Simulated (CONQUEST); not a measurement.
The system is MoP.

```
Mo P
1.0
     3.19100    0.00000    0.00000
     0.00000    3.22300    0.00000
     0.00000    0.00000    5.58240
Mo P
2 2
Direct
  0.00142 0.00824 0.00214
  0.00142 0.50824 0.50214
  0.49012 0.01265 0.33871
  0.49012 0.51265 0.83871
```

The cell isn't the ideal one: atoms moved at random, drawn with an rms of 0.05 Å.

Base run:

| Property | Result |
| --- | --- |
| Program | CONQUEST 1.3 |
| Functional | PBE |
| Potentials or basis | PseudoDojo NC PBE, DZP, multi-site functions of range 12 bohr, grid cutoff 120 Ha |
| k mesh | 8 × 8 × 5 |
| Occupations | fermi-dirac, width 0.05 eV |
| Spin | no spin polarisation |

Its results: band gap on the k mesh none (metal or under the smearing width); pressure 6.7 GPa; largest force 0.660 eV/Å.

Question: After a change of settings the same cell gave: band gap on the k mesh none (metal or under the smearing width); pressure 8.8 GPa; largest force 0.685 eV/Å. Which change was it?
A. potentials or basis from PseudoDojo NC PBE, DZP, multi-site functions of range 12 bohr, grid cutoff 120 Ha to PseudoDojo NC PBE, DZP, multi-site functions of range 8 bohr, grid cutoff 120 Ha
B. potentials or basis from PseudoDojo NC PBE, DZP, multi-site functions of range 12 bohr, grid cutoff 120 Ha to PseudoDojo NC PBE, DZP, multi-site functions of range 10 bohr, grid cutoff 120 Ha
C. potentials or basis from PseudoDojo NC PBE, DZP, multi-site functions of range 12 bohr, grid cutoff 120 Ha to PseudoDojo NC PBE, DZP, multi-site functions of range 3 bohr, grid cutoff 120 Ha
D. potentials or basis from PseudoDojo NC PBE, DZP, multi-site functions of range 12 bohr, grid cutoff 120 Ha to PseudoDojo NC PBE, DZ, grid cutoff 120 Ha

Answer: A.

Caveats: multi-site functions contract the basis, which raises the energy a little and makes forces and stress less exact; the basis of atomic orbitals isn't converged, which shifts pressures, moduli and gaps; the box holds several primitive cells, so bands are folded and the points are those of the box's own zone (some runs).

Run times: 10 timed runs behind this (PBE single point) took 24 s to 6.9 min of wall time each (median 2.2 min), on one thread of Intel Xeon Platinum 8488C (Sapphire Rapids). Launch command: `OMP_NUM_THREADS=1 Conquest`. The hosts were shared, so the times are rough.
